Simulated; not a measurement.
**TiRh: strain energy, fitted**

TiRh, P4/mmm, a = 2.966 Å, c = 3.407 Å. The structure is a COD entry; whether it is the stable form wasn't checked. The program: PBE, PAW, 420 eV, Γ-centred 14×14×12 mesh on 2 atoms, Gaussian smearing 0.10 eV; no spin polarisation. Series: shear of c along a, cell held, atoms fixed by symmetry; x is the strain in per cent (engineering shear). y is the free energy over the unstrained cell, V0 = 14.984 Å³/atom. Symmetry makes y even in x.

```tsv
x (%)	y (meV/atom)
0.0	0.00
1.0	0.23
2.0	0.91
3.0	2.05
4.0	3.64
6.0	?
```

Task: Fit y = c2 x² + c4 x⁴ to the other rows, turn c2 into a modulus, and predict the missing energy.

Result: Least squares on the rows shown. y = 0.2280 x² − 2.920×10⁻⁵ x⁴. In eV per unit strain² c2 is 2.280; this is the shear stiffness (E = ½ C V0 γ²): 2 × 2.280 × 160.2 / (14.984) = 49 GPa. At x = 6.0 the fit asked for gives 8.17 meV/atom. The run gave 8.25 meV/atom, so the fit is 0.08 meV/atom too low, a small miss on the scale of the series. The form still works here, 50 % of the fitted range beyond its end.

Cost: 6 of the runs behind this (PBE single point; inputs of 2 atoms) took 5.9 to 15 s of wall time each (median 14 s), on one thread (processor not recorded). Launch command: `dft run input.yaml --threads 1 --pin off --max-ram 1331MiB --backend cpu --events-out ev --progress --plain --runs-dir out`. The program was a development build.
